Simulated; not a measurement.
# Hf (Im-3m): a series of runs

The runs below take Hf through relaxation of cell and atoms, with LDA.

Everything below comes from runs of the program. Logs are shortened: lines on timing, memory, paths and dates and some standing lists are left out, and cuts for length are marked.

**1. The crystal as given**

It takes space group Im-3m (No. 229, cubic). The conventional cell has a = 3.610 Å, b = 3.610 Å, c = 3.610 Å, α = 90.00°, β = 90.00°, γ = 90.00°. Around Hf (site symmetry m-3m) lie 8 Hf at 3.13 Å.

This isn't the form of Hf at room conditions, which is hcp.

**2. Relaxation of cell and atoms, LDA, target pressure 10 GPa, at which the enthalpy is minimised**

input.yaml reads:

```yaml
crystal:
  lattice:
    - [-1.805, 1.805, 1.805]
    - [1.805, -1.805, 1.805]
    - [1.805, 1.805, -1.805]
  atoms:
    - { symbol: Hf, position: [0.0, 0.0, 0.0] }
hamiltonian:
  xc: lda
  pseudopotentials: { kind: paw }
kpoints:
  mp_grid: { grid: [10, 10, 10] }
scf:
  occupations: { method: fermi_dirac, width: 0.05 }
output:
  forces: true
  stress: true
  eigenvalues: true
relax:
  f_tol: 0.01
  max_steps: 40
  cell: { stress_tol: 0.05, p_target: 10.0 }
```

Potentials or basis: built-in PAW.

Command:

```bash
dft run input.yaml --threads 2 --pin off --max-ram 5632MiB --backend cpu --events-out ev --progress --plain --runs-dir out
```

The log of the run:

```text
Warning: RAYON_NUM_THREADS=2 ignored (pool sized by the plan → 2); use --threads N
Engine: dft, aarch64-unknown-linux-gnu
Pseudopotentials: kind: paw
Pseudopotential: Hf, paw, valence charge 26, recommended cutoff 420 eV (normal), Hf.paw
Functional definition: SPW92
  exchange = slater_x
  correlation = pw_c
Crystal: 1 atoms, lattice volume = 23.523 Å³
Basis set: ecut = 420 eV, 459 PW (Γ)
Bands: 17, of which v1, the nominal top of the filled ones, is band 13 counted from 1 (12 counted from 0)
Symmetry: 48 space group operations
Space group: Im-3m (ITA 229), of the structure as read, at distance tolerance 2.9e-5 Å
k-points: 47 of 1000
Non-local potential: Hf, projectors of the file, l = 0: 3, l = 1: 2, l = 2: 2, l = 3: 3
PAW form: soft (Blöchl's): semilocal exchange-correlation on the pseudo side does not see the compensation charge
PAW frozen core: Hf, regenerated for the run's functional, and the local potential with it (the file was generated under x = pbe(κ = 0.804, μ = 0.2195149727645171), c = pbe(β = 0.06672455060314922))
PAW one-centre angular grid: Hf, 590 points (default); XC on 64 Gauss nodes
Initial density: superposition of atomic densities (neutral atoms: chi_scale 0, normalization atom), corrected by the library's trained network
Initial wavefunctions: pseudopotential atomic-orbital guess
Functional: x = slater, c = lda
SCF iter   1: F=—  HF=-15476.586189 eV  |F-HF|=—  |Δ(HF+E_count)|=         —  Δρ=5.70e-3  dr2=6.09e-3  ethr=1.77e-3  ⟨swp⟩=5.1  Hψ=3374  notcnv=0
preconditioner: auto → Kerker (q_TF=auto, 2.774 Å⁻¹)  [metal: Δε(μ)=0.017 eV  Ē_g=18.375 eV  σ=0.050 eV  W_gap=0.08  n_scr=12 (ndim 8)  ℏωp=37.5 eV  f_vac=0.000  D(μ)=1.76/eV (n_scr^D=18)]
SCF iter   2: F=—  HF=-15476.585221 eV  |F-HF|=—  |Δ(HF+E_count)|=   9.69e-4  Δρ=3.80e-3  dr2=2.76e-3  ethr=2.34e-5  ⟨swp⟩=1.3  Hψ=1205  notcnv=0
SCF iter   3: F=—  HF=-15476.585007 eV  |F-HF|=—  |Δ(HF+E_count)|=   2.14e-4  Δρ=1.18e-3  dr2=3.79e-4  ethr=1.06e-5  ⟨swp⟩=2.0  Hψ=1128  notcnv=0
SCF iter   4: F=—  HF=-15476.584654 eV  |F-HF|=—  |Δ(HF+E_count)|=   3.52e-4  Δρ=3.27e-4  dr2=8.76e-6  ethr=1.46e-6  ⟨swp⟩=2.0  Hψ=1378  notcnv=0
SCF iter   5: F=—  HF=-15476.584656 eV  |F-HF|=—  |Δ(HF+E_count)|=   1.84e-6  Δρ=4.64e-5  dr2=2.11e-7  ethr=3.37e-8  ⟨swp⟩=2.1  Hψ=1408  notcnv=0
SCF iter   6: F=-15476.584656 eV  HF=-15476.584656 eV  |F-HF|=9.35e-9  |Δ(HF+E_count)|=   1.90e-7  Δρ=1.03e-5  dr2=1.47e-8  ethr=3.85e-10  ⟨swp⟩=5.9  Hψ=3904  notcnv=0
SCF 1 converged in 6 iterations: F = -15476.584656 eV  dr2 = 1.47e-8
relax step   1: F+E_penalty+E_count = -15476.58465594 eV  Δ(F+E_penalty+E_count) = +0.000e0 eV  max|allowed force component| = 0.000e0 eV/Å  Δτ_max = 0.0000 Å  P = -12.638 GPa  Ω = 23.523 Å³  (6 SCF iters, dr2 threshold 1.00e-7 eV, accepted)
Crystal: 1 atoms, lattice volume = 20.248 Å³
Basis set: ecut = 420 eV, 381 PW (Γ)
Initial density: handed on by an earlier stage of this run
Initial wavefunctions: those handed on with the density
iter 1 solved again at ethr=6.56e-6 eV; its pass at ethr=3.10e-3 eV (dr2=1.71e-3 eV) is discarded
SCF iter   1: F=—  HF=-15476.720876 eV  |F-HF|=—  |Δ(HF+E_count)|=         —  Δρ=4.79e-3  dr2=1.89e-3  ethr=6.56e-6  ⟨swp⟩=2.1  Hψ=4925  notcnv=0
preconditioner: auto → Kerker (q_TF=auto, 2.844 Å⁻¹)  [metal: Δε(μ)=0.074 eV  Ē_g=18.579 eV  σ=0.050 eV  W_gap=0.33  n_scr=12 (ndim 8)  ℏωp=40.4 eV  f_vac=0.000  D(μ)=1.64/eV (n_scr^D=18)]
SCF iter   2: F=—  HF=-15476.719814 eV  |F-HF|=—  |Δ(HF+E_count)|=   1.06e-3  Δρ=2.00e-3  dr2=4.29e-4  ethr=6.56e-6  ⟨swp⟩=2.0  Hψ=1402  notcnv=0
SCF iter   3: F=—  HF=-15476.719679 eV  |F-HF|=—  |Δ(HF+E_count)|=   1.35e-4  Δρ=1.11e-3  dr2=1.42e-4  ethr=1.65e-6  ⟨swp⟩=2.0  Hψ=1316  notcnv=0
SCF iter   4: F=—  HF=-15476.719677 eV  |F-HF|=—  |Δ(HF+E_count)|=   2.05e-6  Δρ=4.33e-4  dr2=3.33e-5  ethr=5.47e-7  ⟨swp⟩=2.2  Hψ=1383  notcnv=0
SCF iter   5: F=—  HF=-15476.719654 eV  |F-HF|=—  |Δ(HF+E_count)|=   2.29e-5  Δρ=6.31e-5  dr2=8.32e-7  ethr=1.28e-7  ⟨swp⟩=2.1  Hψ=1459  notcnv=0
SCF iter   6: F=—  HF=-15476.719654 eV  |F-HF|=—  |Δ(HF+E_count)|=   3.64e-7  Δρ=1.72e-5  dr2=6.13e-8  ethr=3.85e-10  ⟨swp⟩=3.2  Hψ=3612  notcnv=0
SCF iter   7: F=-15476.719654 eV  HF=-15476.719654 eV  |F-HF|=1.16e-10  |Δ(HF+E_count)|=   3.79e-8  Δρ=2.01e-6  dr2=4.48e-10  ethr=2.36e-10  ⟨swp⟩=4.3  Hψ=2801  notcnv=0
SCF 2 converged in 7 iterations: F = -15476.719654 eV  dr2 = 4.48e-10
relax step   2: F+E_penalty+E_count = -15476.71965428 eV  Δ(F+E_penalty+E_count) = -1.350e-1 eV  max|allowed force component| = 0.000e0 eV/Å  Δτ_max = 0.0000 Å  P = +0.961 GPa  Ω = 20.248 Å³  energy of the carried Pulay correction = +5.747e-4 eV  (7 SCF iters, dr2 threshold 1.00e-7 eV, accepted)
Crystal: 1 atoms, lattice volume = 18.537 Å³
Basis set: ecut = 420 eV, 369 PW (Γ)
iter 1 solved again at ethr=5.07e-6 eV; its pass at ethr=3.10e-3 eV (dr2=1.32e-3 eV) is discarded
[... 21 lines left out ...]
Crystal: 1 atoms, lattice volume = 18.797 Å³
iter 1 solved again at ethr=5.54e-10 eV; its pass at ethr=3.10e-3 eV (dr2=1.44e-7 eV) is discarded
SCF iter   1: F=—  HF=-15476.672215 eV  |F-HF|=—  |Δ(HF+E_count)|=         —  Δρ=7.40e-5  dr2=5.22e-7  ethr=5.54e-10  ⟨swp⟩=3.3  Hψ=4767  notcnv=0
eigensolver tolerance schedule calibrated: the retry pair's looser diagonalisation under-reported the residual by θ = 0.72 (0.11/decade); ethr = c·dr2/N_el runs at the constant in force after the calibration composes with the one it found (an armed cap, an earlier calibration), c = 8.7e-2
preconditioner: auto → Kerker (q_TF=auto, 2.880 Å⁻¹)  [metal: Δε(μ)=0.073 eV  Ē_g=18.885 eV  σ=0.050 eV  W_gap=0.31  n_scr=12 (ndim 8)  ℏωp=42.0 eV  f_vac=0.000  D(μ)=1.51/eV (n_scr^D=18)]
SCF iter   2: F=-15476.672215 eV  HF=-15476.672215 eV  |F-HF|=6.25e-8  |Δ(HF+E_count)|=   2.45e-7  Δρ=2.68e-5  dr2=5.49e-8  ethr=3.34e-10  ⟨swp⟩=3.1  Hψ=3479  notcnv=0
SCF 5 converged in 2 iterations: F = -15476.672215 eV  dr2 = 5.49e-8
relax step   5: F+E_penalty+E_count = -15476.67221469 eV  Δ(F+E_penalty+E_count) = +1.819e-3 eV  max|allowed force component| = 0.000e0 eV/Å  Δτ_max = 0.0000 Å  P = +9.992 GPa  Ω = 18.797 Å³  energy of the carried Pulay correction = +8.578e-4 eV  (2 SCF iters, dr2 threshold 1.00e-7 eV, accepted)
Initial wavefunctions: pseudopotential atomic-orbital guess (no wavefunctions were taken with the density)
iter 1 solved again at ethr=5.94e-9 eV; its pass at ethr=3.10e-3 eV (dr2=1.55e-6 eV) is discarded
SCF iter   1: F=—  HF=-15476.671563 eV  |F-HF|=—  |Δ(HF+E_count)|=         —  Δρ=2.04e-4  dr2=8.14e-7  ethr=5.94e-9  ⟨swp⟩=4.0  Hψ=6314  notcnv=0
preconditioner: auto → Kerker (q_TF=auto, 2.880 Å⁻¹)  [metal: Δε(μ)=0.073 eV  Ē_g=18.886 eV  σ=0.050 eV  W_gap=0.31  n_scr=12 (ndim 8)  ℏωp=42.0 eV  f_vac=0.000  D(μ)=1.51/eV (n_scr^D=18)]
SCF iter   2: F=—  HF=-15476.671559 eV  |F-HF|=—  |Δ(HF+E_count)|=   4.08e-6  Δρ=1.46e-4  dr2=1.56e-6  ethr=3.13e-9  ⟨swp⟩=3.0  Hψ=1682  notcnv=0
SCF iter   3: F=—  HF=-15476.671558 eV  |F-HF|=—  |Δ(HF+E_count)|=   5.36e-7  Δρ=8.45e-5  dr2=3.89e-7  ethr=3.13e-9  ⟨swp⟩=2.0  Hψ=1399  notcnv=0
SCF iter   4: F=—  HF=-15476.671558 eV  |F-HF|=—  |Δ(HF+E_count)|=   1.01e-7  Δρ=7.49e-6  dr2=4.21e-9  ethr=1.50e-9  ⟨swp⟩=2.0  Hψ=1402  notcnv=0
SCF iter   5: F=—  HF=-15476.671558 eV  |F-HF|=—  |Δ(HF+E_count)|=   4.64e-9  Δρ=1.73e-6  dr2=1.24e-10  ethr=1.62e-11  ⟨swp⟩=2.0  Hψ=1421  notcnv=0
SCF iter   6: F=—  HF=-15476.671558 eV  |F-HF|=—  |Δ(HF+E_count)|=  2.24e-10  Δρ=2.62e-7  dr2=9.81e-12  ethr=1.00e-12  ⟨swp⟩=5.0  Hψ=4673  notcnv=0
SCF iter   7: F=-15476.671558 eV  HF=-15476.671558 eV  |F-HF|=3.64e-12  |Δ(HF+E_count)|=    0.00e0  Δρ=7.43e-8  dr2=8.72e-13  ethr=1.00e-12  ⟨swp⟩=5.5  Hψ=3484  notcnv=0
SCF 6 converged in 7 iterations: F = -15476.671558 eV  dr2 = 8.72e-13
relax step   6: F+E_penalty+E_count = -15476.67155833 eV  Δ(F+E_penalty+E_count) = +6.564e-4 eV  max|allowed force component| = 0.000e0 eV/Å  Δτ_max = 0.0000 Å  P = +9.981 GPa  Ω = 18.797 Å³  stress off target by 1.93e-2 GPa  SCF on the basis re-selected at this cell (its energy is not comparable with the rows above)  (7 SCF iters)
basis re-selected at this cell: Δ(F+E_penalty+E_count) = +6.564e-4 eV, ΔP = -0.011 GPa vs the last step (what re-selecting the basis moved, of the pressure what is left beyond the Pulay correction that the steps carried, after the strain that the cell walked since its last selection, with what the two solves' SCF thresholds leave and, on support functions, any second-order correction that the steps lacked; it is no measure of the basis error at this ecutwfc). The dense FFT grid was sized anew with the basis: this SCF ran on 20×20×20 points, the steps before it on 24×24×24, so part of this shift can come from that change (see relax.cell in the input reference). This SCF's stress stands 1.93e-2 GPa from its target on what of the cell is left free (relax.cell.stress_tol is 5.00e-2 GPa) and its largest allowed force component is 0.00e0 eV/Å (relax.f_tol is 1.00e-2 eV/Å): within both
SCF converged after 7 iterations
Free energy (F): -15476.671558 eV
Harris-Foulkes:  -15476.671558 eV  (|F-HF|=3.64e-12)
Internal energy: -15476.658856 eV  (E = F + TS)
E sigma→0 (E₀):  -15476.665207 eV
Entropy (-TS):   -0.012703 eV (-12.703 meV/atom)
Fermi energy:    23.351773 eV
--- Per-component energies (eV) ---
  E_band       = 141.919273
  E_kinetic    = 432.553141
  E_local      = -4610.230054  (includes V_loc(G=0)·N_el)
  E_nonlocal   = -1232.113066
  E_hartree    = 2205.716259
  E_xc         = -300.216806
  E_vxc        = -269.997198  (∫ρ·V_xc dr)
  E_paw        = -6687.471830  (= ΣΔE_a)
  E_vpaw       = 1410.273974  (= ΣTr[D̂ρ^β])
  E_aug_tail   = -0.000001  (compensation charges beyond the density's cutoff)
  E_ewald      = -5287.353741
  E_core_change = 2.457243  (= ΣΔE_core)
  E_smearing   = -0.012703  (= −TS)
  E_closure    = 0.000000  (closes the sum)
  Σ components = -15476.671558   (vs F -15476.671558, Δ=0.00e0)
--- Forces (eV/Å), atoms counted from 1 ---
  atom   1  Hf     0.00000000     0.00000000     0.00000000
  max |Σ_I F_I| component: 2.47e-31 eV/Å
--- Stress (GPa, compression-positive) ---
        9.980722      -0.000000       0.000000
        0.000000       9.980722       0.000000
        0.000000       0.000000       9.980722
  P = ⅓ Tr σ = 9.9807 GPa (99.807 kbar)
--- Band table (eV; the first three rows and the last of 47) ---
  k-point 0: bands = ["-37.8551", "-5.8909", "-5.8909", "-5.8909", "12.1680", "12.1680", "12.1680", "12.2910", "12.2910", "12.2910", "12.3431", "15.7704", "24.8266", "24.8266", "24.8266", "28.1505", "28.1505"]
  k-point 1: bands = ["-37.8411", "-6.0427", "-5.9361", "-5.8922", "12.1718", "12.1762", "12.1766", "12.2828", "12.2876", "12.2880", "12.3324", "16.2229", "24.5177", "24.6976", "25.2860", "27.6932", "28.1483"]
  k-point 2: bands = ["-37.8045", "-6.4240", "-6.0526", "-5.8957", "12.1797", "12.1986", "12.1995", "12.2632", "12.2696", "12.2821", "12.3162", "17.4043", "23.8106", "24.1258", "26.6145", "27.4218", "28.2279"]
  k-point 46: bands = ["-37.6003", "-6.8775", "-6.8775", "-6.8775", "12.1479", "12.2239", "12.2239", "12.2239", "12.3068", "12.3068", "12.3068", "19.8736", "19.8736", "31.3662", "31.3662", "31.3662", "32.1193"]
--- Relaxed structure (5 steps of the walk, 5 accepted, 1 SCFs on fresh bases) ---
  F+E_penalty+E_count = -15476.67155833 eV   max|allowed force component| = 0.000e0 eV/Å   (the final SCF, on the basis selected at the relaxed cell)
  cell:  # Å, volume = 18.7971 Å³
    - [-1.6749816477296946, 1.6749816477296946, 1.6749816477296946]
    - [1.6749816477296946, -1.6749816477296946, 1.6749816477296946]
    - [1.6749816477296946, 1.6749816477296946, -1.6749816477296946]
  atoms:
    - { symbol: Hf, position: [0.0, 0.0, 0.0] }
```

It took 5.3 s on 2 threads of Arm Neoverse V1, shared host; peak memory 0.3 GiB.

Results:

| Property | Result |
| --- | --- |
| Free energy | -15476.6716 eV |
| Relaxed volume | 18.80 Å³/atom |
| Relaxed cell | a = 2.901 Å, b = 2.901 Å, c = 2.901 Å, α = 109.47°, β = 109.47°, γ = 109.47° |
| Space group after relaxing (to 0.05 Å) | Im-3m (No. 229) |
| Energy change on relaxing (the enthalpy is what falls) | -86.9 meV/atom |
| Ionic steps | 6 |
| Pressure after relaxing | 10.0 GPa |
| Band gap on the k mesh | none (metal or under the smearing width) |

The path:
```csv
step,energy change (eV),largest force (eV/Å),volume (Å³)
1,0.0000,0.0000,23.52
2,-0.1350,0.0000,20.25
3,-0.0698,0.0000,18.54
4,-0.0894,0.0000,18.83
5,-0.0876,0.0000,18.80
6,-0.0869,0.0000,18.80
```

Final structure:
```xyz
1
Lattice="-1.6750 1.6750 1.6750 1.6750 -1.6750 1.6750 1.6750 1.6750 -1.6750" Properties=species:S:1:pos:R:3 pbc="T T T"
Hf    0.0000    0.0000    0.0000
```

Caveat: the volume moved by over 15 %; the plane-wave basis is chosen anew once the cell has moved, so the energies of steps on either side of that aren't comparable; the PAW data sets come from PBE, with cores solved anew for the run's functional, which leaves a small shift of forces and pressure.

[end of part 1 of 2]
